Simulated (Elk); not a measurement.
**Core levels of VS**

```xyz
4
Lattice="3.1698 0.0000 0.0000 -1.5849 2.7451 0.0000 0.0000 0.0000 6.1271" Properties=species:S:1:pos:R:3 pbc="T T T"
V     0.0000    0.0000    0.0000
V     0.0000    0.0000    3.0636
S     1.5849    0.9150    1.5318
S     0.0000    1.8301    4.5953
```

Atom numbers follow the list: V1, V2, S3, S4.

Conventional cell: a = 3.170 Å, b = 3.170 Å, c = 6.127 Å, α = 90.00°, β = 90.00°, γ = 120.00°. V (atom 1) is surrounded by 6 S at 2.39 Å. S (atom 3) has 6 V at 2.39 Å as nearest neighbours.

Structure from Materials Project entry mp-33031 (possibly hypothetical), not relaxed further.

Computed with DFT, PBE, all-electron APW+lo, Dirac cores, scalar-relativistic bands (Elk 11.2.3 with local patches).

Settings: a Γ-centred 12×12×6 k mesh, Fermi–Dirac smearing of 0.0816 eV, R·Kmax = 8 on the mean sphere radius, lmax = 10, no spin polarisation; Elk's stock basis has no local orbital for empty d or f shells, so empty levels can lie too high; no run of a second program bears this one out, and levels, gaps and moments can depend on Elk's basis and start.

Levels are Kohn–Sham eigenvalues in eV below the Fermi level. Cores are solved by the Dirac equation on point nuclei, without Breit or QED terms; the bands are scalar-relativistic. These are initial-state values: measured binding energies are usually larger (except deep s levels of the heaviest atoms), while splittings and shifts carry over better.

V1 (sphere radius 2.16 bohr, 21.13 e inside): 1s 5358.3, 2s 597.05, 2p1/2 502.31, 2p3/2 495.21

Task: List the core levels of S3.

Result: 1s 2401.2, 2s 207.27, 2p1/2 152.89, 2p3/2 151.63.

Task: What are the spin–orbit splittings of the core shells of S3?

Result: 2p 1.3 eV.

Cost: the Elk run behind this (4 atoms in its input) needed 2.9 min of wall time on one thread (processor not recorded).
